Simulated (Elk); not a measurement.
**Compton profiles of HgTe (F-43m)**

```xyz
2
Lattice="0.0000 3.2145 3.2145 3.2145 0.0000 3.2145 3.2145 3.2145 0.0000" Properties=species:S:1:pos:R:3 pbc="T T T"
Hg    0.0000    0.0000    0.0000
Te    4.8217    4.8217    4.8217
```

Conventional cell: a = 6.429 Å, b = 6.429 Å, c = 6.429 Å, α = 90.00°, β = 90.00°, γ = 90.00°. Hg (atom 1) has 4 Te at 2.78 Å as nearest neighbours. Te (atom 2) is surrounded by 4 Hg at 2.78 Å.

Level of theory, where no other is named: PBEsol, all-electron APW+lo in Elk 11.2.3 with local patches, scalar-relativistic. k mesh 8×8×8, Fermi-Dirac smearing of 0.027 eV, RKmax 7.5. Cell and positions are as listed in the database, not relaxed.

The momentum density of the 34 electrons in bands (cores left out) is summed up to 8 bohr⁻¹ and integrated over planes: J(p) = ∬ ρ(p) d²p⊥, in electrons a cell per bohr⁻¹, impulse approximation, no correlation correction.

(1) What are the directional profiles (Cartesian directions)?

(2) How many electrons have |p| along the first direction under 4 bohr⁻¹?

Answers

(1) 

| p (bohr⁻¹) | J[100] | J[110] | J[111] |
| --- | --- | --- | --- |
| 0.00 | 11.672 | 11.515 | 11.617 |
| 0.25 | 11.218 | 11.118 | 11.055 |
| 0.50 | 9.486 | 9.548 | 9.693 |
| 0.75 | 7.286 | 7.458 | 7.364 |
| 1.00 | 5.840 | 5.759 | 5.752 |
| 1.25 | 4.970 | 4.983 | 4.966 |
| 1.50 | 4.207 | 4.198 | 4.222 |
| 1.75 | 3.480 | 3.459 | 3.491 |
| 2.00 | 2.801 | 2.815 | 2.788 |
| 2.25 | 2.202 | 2.194 | 2.171 |
| 2.50 | 1.694 | 1.686 | 1.684 |
| 2.75 | 1.285 | 1.294 | 1.299 |
| 3.00 | 0.965 | 0.964 | 0.980 |
| 3.25 | 0.729 | 0.725 | 0.730 |
| 3.50 | 0.553 | 0.555 | 0.546 |
| 3.75 | 0.419 | 0.418 | 0.415 |
| 4.00 | 0.320 | 0.319 | 0.320 |

(2) Twice the area under J[100] is 31.57 (the cutoff trims the planes, and the coarse grid in p adds an error of a per cent or so) of 34; the rest lies at higher momentum, in the tails that orthogonality to the cores and any tightly bound shells give, or beyond the cutoff.

Limits of these numbers: no spin-orbit coupling on heavy atoms; the listed cell is idealised, measured hot or off later refinements; this read-out of Elk was held against a second program or published values on a few crystals only; momentum cutoff trims the tails of tight shells; anisotropy of a metal carries mesh noise.

The Elk run behind this (2 atoms in its input, one SCF iteration) took 2.1 min of wall time on one thread of Arm Neoverse V2. Launch command: `OMP_NUM_THREADS=1 elk`. The host was shared, so the time is rough.
